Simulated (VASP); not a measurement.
# DyS (Fm-3m) in VASP: a series of runs, part 2 of 2

VASP 6.6.1. The steps go on from the part before.

## Step 3: Single point, RPBE, collinear spin, ferromagnetic start

Input file run.py:

```python
from ase import Atoms
from ase.calculators.vasp import Vasp
from ase.dft.bandgap import bandgap

atoms = Atoms(
    ['Dy', 'S'],
    cell=[[0.0, 2.7516616278, 2.7516616278], [2.7516616278, 0.0, 2.7516616278], [2.7516616278, 2.7516616278, 0.0]],
    scaled_positions=[[0.0, 0.0, 0.0], [0.5, 0.5, 0.5]],
    pbc=True,
)
atoms.set_initial_magnetic_moments([5.0, 0.0])
calc = Vasp(
    directory='calc',
    xc='rpbe',
    pp='PBE',
    setups='materialsproject',
    prec='Accurate',
    encut=520,
    ediff=1e-06,
    ismear=0,
    sigma=0.1,
    lreal=False,
    lasph=True,
    nelm=150,
    algo='Normal',
    isif=2,
    lwave=False,
    lcharg=True,
    ispin=2,
    lorbit=11,
    lmaxmix=6,
    lelf=True,
    lvhar=True,
    kpts=[8, 8, 8],
    gamma=True,
)
atoms.calc = calc

print('energy (eV):', atoms.get_potential_energy())
print('free energy (eV):', atoms.get_potential_energy(force_consistent=True))
print('forces (eV/A):')
print(atoms.get_forces())
print('stress (eV/A^3, Voigt):', atoms.get_stress())
print('Fermi level (eV):', calc.get_fermi_level())
print('moment (muB):', atoms.get_magnetic_moment())
print('site moments (muB):', atoms.get_magnetic_moments())
gap, top, bottom = bandgap(calc)
print('band gap (eV):', gap, 'from (spin, k, band)', top, 'to', bottom)
```

Potentials or basis: VASP PAW PBE potentials, release 64 (Dy_3, S), 4f in core.

On the command line:

```sh
$ python run.py
```

The program printed:

```text
energy (eV): -11.84073696
free energy (eV): -11.84316378
forces (eV/A):
[[ 0.  0.  0.]
 [-0. -0. -0.]]
stress (eV/A^3, Voigt): [-0.02081875 -0.02081875 -0.02081875 -0.          0.         -0.        ]
Fermi level (eV): 6.82890273
moment (muB): 0.0005742
site moments (muB): [ 0. -0.]
band gap (eV): 0.0 from (spin, k, band) (None, None, None) to (None, None, None)
```

OUTCAR:

```text
ENCUT = 520.000000
   EDIFF = 1.00e-06
   GGA = RP
   PREC = Accurate
   ISIF = 2
   ISMEAR = 0
   ISPIN = 2
   LORBIT = 11
   NELM = 150
   LASPH = .TRUE.
   LREAL = .FALSE.

 ion  position               nearest neighbor table
   1  0.000  0.000  0.000-   2 2.75   2 2.75   2 2.75   2 2.75   2 2.75   2 2.75
   2  0.500  0.500  0.500-   1 2.75   1 2.75   1 2.75   1 2.75   1 2.75   1 2.75

  LATTYP: Found a face centered cubic cell.
 ALAT       =     5.5033232556

  Lattice vectors:

 A1 = (   0.0000000000,   2.7516616278,   2.7516616278)
 A2 = (   2.7516616278,   0.0000000000,   2.7516616278)
 A3 = (   2.7516616278,   2.7516616278,   0.0000000000)

Analysis of symmetry for initial positions (statically):
=====================================================================
 Subroutine PRICEL returns:
 Original cell was already a primitive cell.

 Routine SETGRP: Setting up the symmetry group for a
 face centered cubic supercell.

 Subroutine GETGRP returns: Found 48 space group operations
 (whereof 48 operations were pure point group operations)
 out of a pool of 48 trial point group operations.

The static configuration has the point symmetry O_h .

Analysis of symmetry for dynamics (positions and initial velocities):
=====================================================================
 Subroutine PRICEL returns:
 Original cell was already a primitive cell.

 Routine SETGRP: Setting up the symmetry group for a
 face centered cubic supercell.

 Subroutine GETGRP returns: Found 48 space group operations
 (whereof 48 operations were pure point group operations)
 out of a pool of 48 trial point group operations.

The dynamic configuration has the point symmetry O_h .

Analysis of structural, dynamic, and magnetic symmetry:
=====================================================================
 Subroutine PRICEL returns:
 Original cell was already a primitive cell.

 Routine SETGRP: Setting up the symmetry group for a
 face centered cubic supercell.

 Subroutine GETGRP returns: Found 48 space group operations
 (whereof 48 operations were pure point group operations)
 out of a pool of 48 trial point group operations.

The overall configuration has the point symmetry O_h .

 Subroutine INISYM returns: Found 48 space group operations
 (whereof 48 operations are pure point group operations),
 and found     1 'primitive' translations

----------------------------------------------------------------------------------------

                                     Primitive cell

  volume of cell :      41.6692

  direct lattice vectors                    reciprocal lattice vectors
     0.000000000  2.751661628  2.751661628    -0.181708388  0.181708388  0.181708388
[... 142 lines left out ...]
 fundamental gap:      0.0313597718
 Fermi energy:         6.8289027264

 spin component 1

 k-point     1 :       0.0000    0.0000    0.0000
  band No.  band energies     occupation
      1     -17.2746      1.00000
      2     -17.2746      1.00000
      3     -17.2746      1.00000
      4      -8.4612      1.00000
      5       3.3365      1.00000
      6       3.3365      1.00000
      7       3.3365      1.00000
      8       6.6482      0.99470
      9       6.6482      0.99470
     10       6.6482      0.99470
     11       7.5357      0.00000
     12       7.5357      0.00000
     13       7.8831      0.00000
     14      13.7045      0.00000
[... 379 lines left out ...]
      3     -17.3424      1.00000
      4      -7.2880      1.00000
      5       0.2020      1.00000
      6       1.5256      1.00000
      7       1.6326      1.00000
      8       8.0327      0.00000
      9       8.3922      0.00000
     10      10.3051      0.00000
     11      11.0654      0.00000
     12      11.3387      0.00000
     13      12.7114      0.00000
     14      14.5532      0.00000

 [... further k-points ...]

 spin component 2

 k-point     1 :       0.0000    0.0000    0.0000
  band No.  band energies     occupation
      1     -17.2743      1.00000
      2     -17.2743      1.00000
      3     -17.2743      1.00000
      4      -8.4612      1.00000
      5       3.3364      1.00000
      6       3.3364      1.00000
      7       3.3364      1.00000
      8       6.6487      0.99459
      9       6.6487      0.99459
     10       6.6487      0.99459
     11       7.5359      0.00000
     12       7.5359      0.00000
     13       7.8839      0.00000
     14      13.7060      0.00000
[... 379 lines left out ...]
      3     -17.3421      1.00000
      4      -7.2882      1.00000
      5       0.2022      1.00000
      6       1.5257      1.00000
      7       1.6326      1.00000
      8       8.0333      0.00000
      9       8.3927      0.00000
     10      10.3056      0.00000
     11      11.0658      0.00000
     12      11.3389      0.00000
     13      12.7118      0.00000
     14      14.6160      0.00000

 [... further k-points ...]

------------------------ aborting loop because EDIFF is reached ----------------------------------------

  FORCE on cell =-STRESS in cart. coord.  units (eV):
  Direction    XX          YY          ZZ          XY          YZ          ZX
  --------------------------------------------------------------------------------------
  -------------------------------------------------------------------------------------
  Total        0.8675002      0.8675002      0.8675002     -0.0000000      0.0000000     -0.0000000
  in kB       33.3553177     33.3553177     33.3553177     -0.0000000      0.0000000     -0.0000000
  external PRESSURE =      33.3553177 kB  Pullay stress =       0.0000000 kB

 VOLUME and BASIS-vectors are now :
 -----------------------------------------------------------------------------
  energy-cutoff  :      520.00
  volume of cell :       41.67
      direct lattice vectors                 reciprocal lattice vectors
     0.000000000  2.751661628  2.751661628    -0.181708388  0.181708388  0.181708388
     2.751661628  0.000000000  2.751661628     0.181708388 -0.181708388  0.181708388
     2.751661628  2.751661628  0.000000000     0.181708388  0.181708388 -0.181708388

 POSITION                                       TOTAL-FORCE (eV/Angst)
 -----------------------------------------------------------------------------------
      0.00000      0.00000      0.00000         0.000000      0.000000      0.000000
      2.75166      2.75166      2.75166        -0.000000     -0.000000     -0.000000
 -----------------------------------------------------------------------------------
    total drift:                               -0.000000      0.000000      0.000000

  FREE ENERGIE OF THE ION-ELECTRON SYSTEM (eV)
  ---------------------------------------------------
  free  energy   TOTEN  =       -11.8431637838 eV

  energy  without entropy=      -11.8383101374  energy(sigma->0) =      -11.84073696

 total charge

# of ion       s       p       d       tot
------------------------------------------
    1        0.263   6.543   1.345   8.151
    2        1.314   2.482   0.000   3.796
--------------------------------------------------
tot          1.577   9.025   1.345  11.947

 magnetization (x)

# of ion       s       p       d       tot
------------------------------------------
    1        0.000   0.000   0.000   0.000
    2       -0.000  -0.000   0.000  -0.000
--------------------------------------------------
tot          0.000  -0.000   0.000   0.000
```

INCAR:

```text
ENCUT = 520.000000
SIGMA = 0.100000
EDIFF = 1.00e-06
ALGO = Normal
GGA = RP
PREC = Accurate
ISIF = 2
ISMEAR = 0
ISPIN = 2
LMAXMIX = 6
LORBIT = 11
NELM = 150
LASPH = .TRUE.
LCHARG = .TRUE.
LELF = .TRUE.
LVHAR = .TRUE.
LWAVE = .FALSE.
LREAL = .FALSE.
MAGMOM = 1*5.0000 1*0.0000
```

It took 33 s on 1 thread of Intel Xeon Platinum 8488C (Sapphire Rapids), shared host; peak memory 0.2 GiB.

What came out:

- Free energy: -11.8432 eV
- Pressure: 3.3 GPa
- Band gap on the k mesh: none (metal or under the smearing width)
- Net moment: 0.00 μB per cell
- Valence electrons inside the program's atomic spheres: Dy 8.15; S 3.80

Caveat: the magnetic or orbital state may not be the lowest; the PAW data sets were made with another functional, which shifts forces and pressure a little; spin-orbit coupling is left out, which moves the levels of the heavy elements; the 4f electrons are frozen in the core as for a trivalent ion, so they carry no moment and show no levels. The state reached can hang on the start; a lower one may exist.

## Step 4: Single point, PBE, collinear spin, ferromagnetic start

Input file INCAR:

```
SYSTEM = DyS
PREC     = Accurate       ! precision mode
ENCUT    = 520            ! plane-wave cutoff, eV
EDIFF    = 1E-7           ! SCF threshold, eV
ISMEAR   = -1             ! smearing method
SIGMA    = 0.05           ! smearing width, eV
LREAL    = .FALSE.        ! projectors in reciprocal space
LASPH    = .TRUE.         ! aspherical terms in the spheres
NELM     = 100            ! most SCF steps
ALGO     = Normal         ! electronic algorithm
ISIF     = 2              ! what is computed and relaxed
LWAVE    = .FALSE.        ! write WAVECAR
LCHARG   = .FALSE.        ! write CHGCAR
ISPIN    = 2              ! spin polarisation
MAGMOM   = 6.5 0          ! initial moments
LORBIT   = 11             ! projections on sites
LMAXMIX  = 6              ! l up to which the mixer works
GGA      = PE             ! functional
```

Input file KPOINTS:

```
regular mesh
0
G
  8 8 8
  0 0 0
```

Input file POSCAR:

```
DyS
1.0
    0.0000000000      2.7516616278      2.7516616278
    2.7516616278      0.0000000000      2.7516616278
    2.7516616278      2.7516616278      0.0000000000
Dy S
1 1
Direct
    0.0000000000      0.0000000000      0.0000000000
    0.5000000000      0.5000000000      0.5000000000
```

Potentials or basis: VASP PAW PBE potentials, release 64 (Dy, S).

On the command line:

```sh
$ cat potpaw_PBE.64/Dy/POTCAR potpaw_PBE.64/S/POTCAR > POTCAR
$ mpirun -np 1 vasp_std > vasp.out
```

OUTCAR:

```text
SYSTEM = DyS
   PREC = Accurate
   ENCUT = 520
   EDIFF = 1E-7
   ISMEAR = -1
   LREAL = .FALSE.
   LASPH = .TRUE.
   NELM = 100
   ISIF = 2
   ISPIN = 2
   LORBIT = 11
   GGA = PE

 ion  position               nearest neighbor table
   1  0.000  0.000  0.000-   2 2.75   2 2.75   2 2.75   2 2.75   2 2.75   2 2.75
   2  0.500  0.500  0.500-   1 2.75   1 2.75   1 2.75   1 2.75   1 2.75   1 2.75

  LATTYP: Found a face centered cubic cell.
 ALAT       =     5.5033232556

  Lattice vectors:

 A1 = (   0.0000000000,   2.7516616278,   2.7516616278)
 A2 = (   2.7516616278,   0.0000000000,   2.7516616278)
 A3 = (   2.7516616278,   2.7516616278,   0.0000000000)

Analysis of symmetry for initial positions (statically):
=====================================================================
 Subroutine PRICEL returns:
 Original cell was already a primitive cell.
[... 754 lines left out ...]
      3     -15.5531      1.00000
      4     -15.5531      1.00000
      5      -8.8045      1.00000
      6       2.6773      1.00000
[... 541 lines left out ...]
     19      11.3949      0.00000
     20      11.6049      0.00000

 [... further k-points ...]

------------------------ aborting loop because EDIFF is reached ----------------------------------------

  FORCE on cell =-STRESS in cart. coord.  units (eV):
  Direction    XX          YY          ZZ          XY          YZ          ZX
  --------------------------------------------------------------------------------------
  -------------------------------------------------------------------------------------
  Total        1.1638379      1.1638379      1.1638379     -0.0000000      0.0000000     -0.0000000
  in kB       44.7494826     44.7494826     44.7494826     -0.0000000      0.0000000     -0.0000000
  external PRESSURE =      44.7494826 kB  Pullay stress =       0.0000000 kB

 VOLUME and BASIS-vectors are now :
 -----------------------------------------------------------------------------
  energy-cutoff  :      520.00
  volume of cell :       41.67
      direct lattice vectors                 reciprocal lattice vectors
     0.000000000  2.751661628  2.751661628    -0.181708388  0.181708388  0.181708388
     2.751661628  0.000000000  2.751661628     0.181708388 -0.181708388  0.181708388
     2.751661628  2.751661628  0.000000000     0.181708388  0.181708388 -0.181708388

 POSITION                                       TOTAL-FORCE (eV/Angst)
 -----------------------------------------------------------------------------------
      0.00000      0.00000      0.00000         0.000000      0.000000      0.000000
      2.75166      2.75166      2.75166        -0.000000     -0.000000      0.000000
 -----------------------------------------------------------------------------------
    total drift:                               -0.000000      0.000000      0.000000

  FREE ENERGIE OF THE ION-ELECTRON SYSTEM (eV)
  ---------------------------------------------------
  free  energy   TOTEN  =       -16.2042504185 eV

  energy  without entropy=      -16.1308363033  energy(sigma->0) =      -16.16754336

 total charge

# of ion       s       p       d       f       tot
--------------------------------------------------
    1        2.070   5.878   0.537   9.365  17.851
    2        1.316   2.481   0.000   0.000   3.797
--------------------------------------------------
tot          3.386   8.360   0.537   9.365  21.648

 magnetization (x)

# of ion       s       p       d       f       tot
--------------------------------------------------
    1        0.001  -0.061  -0.006   4.479   4.413
    2       -0.002  -0.006   0.000   0.000  -0.007
--------------------------------------------------
tot         -0.001  -0.067  -0.006   4.479   4.405
```

OSZICAR:

```text
N       E                     dE             d eps       ncg     rms          rms(c)
DAV:   1     0.148096922935E+03    0.14810E+03   -0.96018E+03  3072   0.683E+03
[... 33 lines left out ...]
DAV:  35    -0.162042543752E+02    0.21682E-05   -0.12288E-05  4360   0.246E-02    0.174E-01
DAV:  36    -0.162042546199E+02   -0.24462E-06   -0.17504E-06  3984   0.228E-02    0.147E-01
DAV:  37    -0.162042515555E+02    0.30644E-05   -0.30864E-06  3708   0.289E-02    0.899E-02
DAV:  38    -0.162042509992E+02    0.55627E-06   -0.14491E-06  4120   0.164E-02    0.538E-02
DAV:  39    -0.162042507454E+02    0.25380E-06   -0.29746E-07  2684   0.791E-03    0.367E-02
DAV:  40    -0.162042504524E+02    0.29304E-06   -0.76391E-07  3584   0.124E-02    0.106E-02
DAV:  41    -0.162042504185E+02    0.33825E-07   -0.24983E-07  2272   0.696E-03
   1 F= -.16204250E+02 E0= -.16167543E+02  d E =-.734141E-01  mag=     4.4073
```

stdout:

```text
POSCAR found type information on POSCAR DyS
 POSCAR found :  2 types and       2 ions
 scaLAPACK will be used
 LDA part: xc-table for (Slater+PW92), standard interpolation
 POSCAR, INCAR and KPOINTS ok, starting setup
 FFT: planning ... GRIDC
 FFT: planning ... GRID_SOFT
 FFT: planning ... GRID
 WAVECAR not read
 entering main loop
```

It took 3 min on 1 thread of Intel Xeon Platinum 8488C (Sapphire Rapids), shared host; peak memory 0.23 GiB.

What came out:

```
Free energy                                           : -16.2043 eV
Pressure                                              : 4.5 GPa
Band gap on the k mesh                                : none (metal or under the smearing width)
Net moment                                            : 4.41 μB per cell
Site moments                                          : Dy +4.41; S -0.01 μB
Valence electrons inside the program's atomic spheres : Dy 17.85; S 3.80
```

Caveat: the magnetic or orbital state may not be the lowest; spin-orbit coupling is left out, which moves the levels of the heavy elements; without U or exact exchange the f levels are misplaced, which can shift volumes. The state reached can hang on the start; a lower one may exist.
